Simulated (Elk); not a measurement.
The system is SnTe.

```
CELL_PARAMETERS angstrom
0.00000 3.61115 3.61115
3.61115 0.00000 3.61115
3.61115 3.61115 0.00000
ATOMIC_POSITIONS crystal
Te 0.25000 0.25000 0.25000
Sn 0.00000 0.00000 0.00000
```

Measurements of this composition are mostly on another form, of space group No. 225.

Base run:

```yaml
Program: Elk 11.2.3 (patched build)
Functional: TB-mBJ
Potentials_or_basis: APW+lo
rgkmax: 8
k_mesh: 7 × 7 × 7
Occupations: fermi-dirac, width 0.05 eV
Spin: no spin polarisation
```

Its results: band gap on the k mesh 0.70 eV, indirect (least direct gap 1.17 eV).

Problem. The run is repeated on the same cell with these changes: functional from TB-mBJ to PBEsol. What comes out?

Solution. Band gap on the k mesh 0.29 eV, indirect (least direct gap 0.79 eV).

Caveats: spin-orbit coupling is left out, which moves the levels of the heavy elements; the mesh misses the band edges, which the band path finds closer together; some core charge leaks from the spheres; this is a model potential without an energy functional, so only levels have meaning (some runs).

Wall time of the runs with 2 atoms in the input: PBEsol band structure, 26 s; TB-mBJ band structure, 2.4 min. They ran on 2 threads of Arm Neoverse V2. Launch command: `OMP_NUM_THREADS=2 elk`. Each time covers all that its run computed. The hosts were shared with other jobs, which can slow a run.
